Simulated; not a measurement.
# BaAg2O2: what symmetry allows forces and stress to be

```
CELL_PARAMETERS angstrom
-2.90258 2.88150 5.70348
2.90258 -2.88150 5.70348
2.90258 2.88150 -5.70348
ATOMIC_POSITIONS crystal
Ba 0.49747 0.50729 0.00982
Ba 0.25253 0.76235 0.50982
Ag 0.37500 0.12969 0.25469
Ag 0.87185 0.11225 0.24040
Ag 0.87815 0.61854 0.74040
Ag 0.87500 0.12969 0.75469
O 0.00503 0.50411 0.49908
O 0.25300 0.24901 0.99602
O 0.74497 0.74405 0.99908
O 0.49700 0.99302 0.49602
```

Theory: DFT PBE, scalar-relativistic, plane waves, PAW.

Settings: cutoff 420 eV, Γ-centred mesh 8×8×8 on the computed 10-atom cell, Gaussian smearing of 0.02 eV; no spin polarisation.

This distorted cell has space group Ima2, with 4 operations.

Without a calculation: in which directions can each atom feel a force?

A force must be left unchanged by every operation that keeps its atom in place, so it lies in the space that those operations leave fixed. Atoms that the group maps onto each other feel forces of one size.
| atom | site symmetry | operations at the site | equivalent to atom | allowed force (Cartesian) |
| --- | --- | --- | --- | --- |
| Ba1 | m.. | 2 | 1 | in the plane normal to (0.00, 1.00, 0.00) |
| Ba2 | m.. | 2 | 1 | in the plane normal to (0.00, 1.00, 0.00) |
| Ag3 | ..2 | 2 | 3 | along (1.00, 0.00, 0.00) |
| Ag4 | m.. | 2 | 4 | in the plane normal to (0.00, 1.00, 0.00) |
| Ag5 | m.. | 2 | 4 | in the plane normal to (0.00, 1.00, 0.00) |
| Ag6 | ..2 | 2 | 3 | along (1.00, 0.00, 0.00) |
| O7 | m.. | 2 | 7 | in the plane normal to (0.00, 1.00, 0.00) |
| O8 | m.. | 2 | 8 | in the plane normal to (0.00, 1.00, 0.00) |
| O9 | m.. | 2 | 7 | in the plane normal to (0.00, 1.00, 0.00) |
| O10 | m.. | 2 | 8 | in the plane normal to (0.00, 1.00, 0.00) |

That leaves 9 independent force components of 30, tied by 1 condition that the forces sum to zero, so 8 remain. A relaxation in this cell that keeps the symmetry moves the atoms in these directions alone.

And the stress tensor?

It must be invariant under the point group, which leaves 3 independent components: yz, xz, xy vanish.

Do the computed values obey this?

Yes. Forces (eV/Å):
```
Ba1 -0.122  0.000  0.149
Ba2 -0.122  0.000 -0.149
Ag3 -0.024  0.000  0.000
Ag4  0.799  0.000  0.818
Ag5  0.799  0.000 -0.818
Ag6 -0.024  0.000  0.000
O7  -0.729  0.000  0.651
O8   0.075  0.000  0.904
O9  -0.729  0.000 -0.651
O10  0.075  0.000 -0.904
```

Stress (GPa, compression positive, xx yy zz yz xz xy): 1.89 2.68 -1.17 0.00 0.00 0.00. The program imposes the same operations on density, forces and stress, so this confirms the analysis and is no independent test of the calculation.

Cost: 1 run of about 5 core-minutes, on Arm Neoverse N1 (shared hosts).